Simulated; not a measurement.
Input and command of a calculation (plane waves; scalar-relativistic PAW potentials unless the input names others):

```yaml
crystal:
  lattice:
    - [1.5695965672, 0.9062070006, 5.7959127722]
    - [-1.5695965672, 0.9062070006, 5.7959127722]
    - [0.0, -1.8124140012, 5.7959127722]
  atoms:
    - { symbol: Ta, position: [0.5, 0.5, 0.5] }
    - { symbol: Cu, position: [0.0, 0.0, 0.0] }
    - { symbol: "N", position: [0.1061142968, 0.1061142968, 0.1061142968] }
    - { symbol: "N", position: [0.8938857032, 0.8938857032, 0.8938857032] }
basis:
  ecutwfc: 500
  ecutrho_ratio: 1
kpoints:
  mp_grid: { grid: [12, 12, 12] }
hamiltonian:
  xc: r2scan
scf:
  occupations: { method: gaussian, width: 0.02 }
  max_iter: 75
output:
  forces: true
  eigenvalues: true
  stress: true
```

```bash
dft run input.yaml --threads 1 --pin off --max-ram 2560MiB --backend cpu --events-out ev --progress --plain --runs-dir out
```

Abridged log:
```
Basis set: ecut = 500 eV, 1257 PW (Γ), FFT grids on a1−a3, a2−a3, a3, exchange–correlation on 80×80×144 points (64 copies of the dense FFT grid, shifted against one another)
Bands: 26, of which v1, the nominal top of the filled ones, is band 21 counted from 1 (20 counted from 0)
Symmetry: 12 space group operations
k-points: 189 of 1728
SCF iter   1: F=—  HF=-17349.311064 eV  |F-HF|=—  |Δ(HF+E_count)|=         —  Δρ=3.57e-2  dr2=4.60e-1  dr2_τ=3.51e-1  ethr=1.77e-3  ⟨swp⟩=6.0  Hψ=20593  notcnv=0
SCF iter   2: F=—  HF=-17349.601563 eV  |F-HF|=—  |Δ(HF+E_count)|=   2.90e-1  Δρ=7.48e-2  dr2=2.56e0  dr2_τ=3.23e-2  ethr=1.09e-3  ⟨swp⟩=2.8  Hψ=11301  notcnv=0  defer=189  recentre
SCF iter   3: F=—  HF=-17349.297661 eV  |F-HF|=—  |Δ(HF+E_count)|=   3.04e-1  Δρ=1.56e-2  dr2=9.41e-2  dr2_τ=5.12e-4  ethr=1.09e-3  ⟨swp⟩=2.0  Hψ=10751  notcnv=0  defer=187
SCF iter   4: F=—  HF=-17349.286022 eV  |F-HF|=—  |Δ(HF+E_count)|=   1.16e-2  Δρ=4.07e-3  dr2=3.78e-3  dr2_τ=4.98e-5  ethr=2.24e-4  ⟨swp⟩=2.0  Hψ=7171  notcnv=0  defer=189
SCF iter   5: F=—  HF=-17349.286586 eV  |F-HF|=—  |Δ(HF+E_count)|=   5.64e-4  Δρ=1.92e-3  dr2=1.38e-3  dr2_τ=1.84e-4  ethr=9.01e-6  ⟨swp⟩=2.0  Hψ=7551  notcnv=0
automatic band count: iteration 5 solves 25 bands in place of 26: the levels show a gap, and the empty bands left out lie too high to hold charge; the band table lists the bands solved (type scf.n_extra_bands for more)
SCF iter   6: F=—  HF=-17349.286367 eV  |F-HF|=—  |Δ(HF+E_count)|=   2.19e-4  Δρ=9.92e-4  dr2=4.69e-4  dr2_τ=4.14e-6  ethr=3.29e-6  ⟨swp⟩=2.0  Hψ=6962  notcnv=0
SCF iter   7: F=—  HF=-17349.286297 eV  |F-HF|=—  |Δ(HF+E_count)|=   6.97e-5  Δρ=1.21e-4  dr2=2.15e-6  dr2_τ=5.26e-8  ethr=1.12e-6  ⟨swp⟩=2.0  Hψ=5856  notcnv=0
SCF iter   8: F=—  HF=-17349.286304 eV  |F-HF|=—  |Δ(HF+E_count)|=   6.58e-6  Δρ=7.52e-5  dr2=2.98e-6  dr2_τ=4.14e-8  ethr=5.11e-9  ⟨swp⟩=2.0  Hψ=7845  notcnv=0
SCF iter   9: F=—  HF=-17349.286303 eV  |F-HF|=—  |Δ(HF+E_count)|=   2.98e-7  Δρ=3.25e-5  dr2=5.86e-7  dr2_τ=3.71e-9  ethr=5.11e-9  ⟨swp⟩=1.0  Hψ=4725  notcnv=0
SCF iter  10: F=-17349.286303 eV  HF=-17349.286303 eV  |F-HF|=6.55e-10  |Δ(HF+E_count)|=   9.36e-8  Δρ=1.10e-6  dr2=8.16e-10  dr2_τ=5.82e-11  ethr=2.38e-10  ⟨swp⟩=3.8  Hψ=18439  notcnv=0
SCF 1 converged in 10 iterations: F = -17349.286303 eV  dr2 = 8.16e-10
SCF converged after 10 iterations
Free energy (F): -17349.286303 eV
Harris-Foulkes:  -17349.286303 eV  (|F-HF|=6.55e-10)
Internal energy: -17349.286303 eV  (E = F + TS)
E sigma→0 (E₀):  -17349.286303 eV
Fermi energy:    13.189301 eV
--- Forces (eV/Å), atoms counted from 1 ---
  atom   1  Ta     0.00000000     0.00000000     0.00000000
  atom   2  Cu     0.00000000     0.00000000     0.00000000
  atom   3  N      0.00000000     0.00000000    -0.13946297
  atom   4  N      0.00000000     0.00000000     0.13946297
--- Stress (GPa, compression-positive) ---
       14.243818       0.000000       0.000000
        0.000000      14.243818       0.000000
        0.000000       0.000000      14.369876
  P = ⅓ Tr σ = 14.2858 GPa (142.858 kbar)
```

Task: What should be changed?

Result: The fault is a density cutoff too low for products of the waves, which reach up to 4 times the waves' cutoff (basis.ecutrho_ratio: not typed → 1, the first being the value of the sound run). Setting it back cures it. The log, from which this was withheld above, says: «Warning: basis.ecutrho_ratio = 1 (ecutrho = 500 eV) is below the records' recommended 2000 eV» «settings of this run that can trade accuracy for cost: basis.ecutrho_ratio < 4. Do not mix this run's numbers with those of runs without the same settings; the input reference describes each key» The run converged all the same, with an energy at zero smearing 325 meV/atom below the reference's, pressure 14.29 GPa, largest force 0.139 eV/Å, gap on the mesh 0.76 eV, so convergence alone doesn't show that an input is right. A reference run from the same start on usual settings converged with pressure 0.00 GPa, largest force 0.000 eV/Å, gap on the mesh 0.75 eV.

Time: 40 s on 1 thread of Intel(R) Xeon(R) Platinum 8375C CPU @ 2.90GHz (Ice Lake) (shared host), peak memory 0.66 GiB.